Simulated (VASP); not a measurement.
# GaAs: convergence, self-consistent run

GaAs, P1 (no. 1), 2 atoms in the cell. PBE; PAW potentials As, Ga_d (PBE set). VASP 6.6.1. The atoms are moved at random off their ideal places.

Wanted: energy within 1 meV/atom; forces within 0.005 eV/Å; pressure within 0.1 GPa.

POSCAR:
```
GaAs
1.0
    0.0000000000      2.8268500000      2.8268500000
    2.8268500000      0.0000000000      2.8268500000
    2.8268500000      2.8268500000      0.0000000000
As Ga
1 1
Direct
    0.7450170000      0.7508990000      0.7511000000
    0.0008110000     -0.0020210000     -0.0028530000
```

## FFT grids and symmetry tolerance typed by hand

| FFT grids and symmetry tolerance typed by hand | Energy less reference (meV/atom) | Forces, largest deviation (eV/Å) | Pressure (GPa) | SCF iterations |
|---|---|---|---|---|
| default | 0.0 | 0.0000 | 3.39 | 14 |
| NGX, NGY, NGZ = 36, 36, 36 | 0.0 | 0.0003 | 3.39 | 14 |
| NGX, NGY, NGZ = 24, 24, 24 | 0.0 | 0.0010 | 3.39 | 14 |
| NGX, NGY, NGZ = 18, 18, 18 | -0.1 | 0.0017 | 3.40 | 14 |
| NGX, NGY, NGZ = 16, 16, 16 | -1.0 | 0.0026 | 3.41 | 14 |
| NGXF, NGYF, NGZF = 42, 42, 42 | -0.1 | 0.0020 | 3.39 | 14 |
| NGXF, NGYF, NGZF = 84, 84, 84 | 0.0 | 0.0004 | 3.39 | 14 |
| SYMPREC = 0.001 | 0.0 | 0.0000 | 3.39 | 14 |
| SYMPREC = 1e-08 | 0.0 | 0.0000 | 3.39 | 14 |
| EWALD_CUTOFF = 2.0 | -1779.9 | 0.1572 | -22.49 | 14 |
| EWALD_CUTOFF = 8.0 | 0.0 | 0.0000 | 3.39 | 14 |

Chosen: NGX, NGY, NGZ = 18, 18, 18; it ran faster than the first row here, though the host's load varied.

## The input

INCAR:
```
SYSTEM = GaAs
ALGO = Normal
EDIFF = 1E-7
ENCUT = 450
ISIF = 2
ISMEAR = 0
LASPH = .True.
LCHARG = .False.
LREAL = .False.
LWAVE = .False.
NELM = 100
NGX = 18
NGY = 18
NGZ = 18
PREC = Accurate
SIGMA = 0.02
```

KPOINTS:
```
k-points
0
Gamma
  7 7 7
```

Commands:
```
cat potpaw_PBE.64/As/POTCAR potpaw_PBE.64/Ga_d/POTCAR > POTCAR
mpirun -np 1 vasp_std > vasp.out
```

The chosen input took VASP 6.6.1 33 s on 1 core (Intel Xeon Platinum 8488C (Sapphire Rapids)), a shared host.

## An input that fails: an FFT grid typed too coarse

It runs to its end, but against the unchanged starting input it is off by 102.7 meV/atom in the energy, 0.0025 eV/Å in the forces, 3.46 GPa in the pressure.

Changes against the starting input:
```
+ NGX = 10
+ NGY = 10
+ NGZ = 10
```
